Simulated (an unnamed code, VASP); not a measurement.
# Two plane-wave programs on AsPt3

```
CELL_PARAMETERS angstrom
4.06665 0.00000 0.00000
0.00000 4.06665 0.00000
0.00000 0.00000 4.06665
ATOMIC_POSITIONS crystal
Pt 0.50000 0.50000 0.00000
Pt 0.50000 0.00000 0.50000
Pt 0.00000 0.50000 0.50000
As 0.00000 0.00000 0.00000
```

Change from the starting cell: volume scaled by 1.04.

Alike in both runs: task single point; functional PBE; k mesh 7 × 7 × 7; occupations fermi-dirac, width 0.05 eV; no spin polarisation.

|  | VASP | unnamed code |
| --- | --- | --- |
| version | VASP 6.6.1 | unnamed code |
| potentials or method | VASP PAW PBE potentials, release 64 (Pt, As) | unnamed-code PAW |
| plane-wave cutoff (eV) | 520 | 420 |
| valence electrons in the cell | 35 | 69 |

|  | VASP | unnamed code | unnamed code less VASP |
| --- | --- | --- | --- |
| gap on the k mesh at the Fermi level (eV) | none | none | - |
| pressure (GPa) | -7.4 | -7.2 | +0.24 |

A gap of «none» marks a metal or a gap that the smearing closes. The functional is the same, so the differences come from potentials, cutoffs and numerics. The two sets of potentials don't hold the same shells in valence.

Spin-orbit coupling is left out, which matters for the levels of Pt.

Time and hardware:

|  | VASP | unnamed code |
| --- | --- | --- |
| wall time | not given | 2.3 s |
| run on | 1 core | 2 threads |
| processor | AMD EPYC 9R45 (Zen 5) | Intel Xeon Platinum 8259CL (Skylake/Cascade Lake) |
| launch command | `mpirun -np 1 vasp_std > vasp.out` | `dft run input.yaml --threads 2 --pin off --max-ram 5120MiB --backend cpu --events-out ev --progress --plain --runs-dir out` |

Each run was timed once on a host shared with other jobs, which can slow it. A run may also have computed things that aren't shown. The unnamed code was a development build.
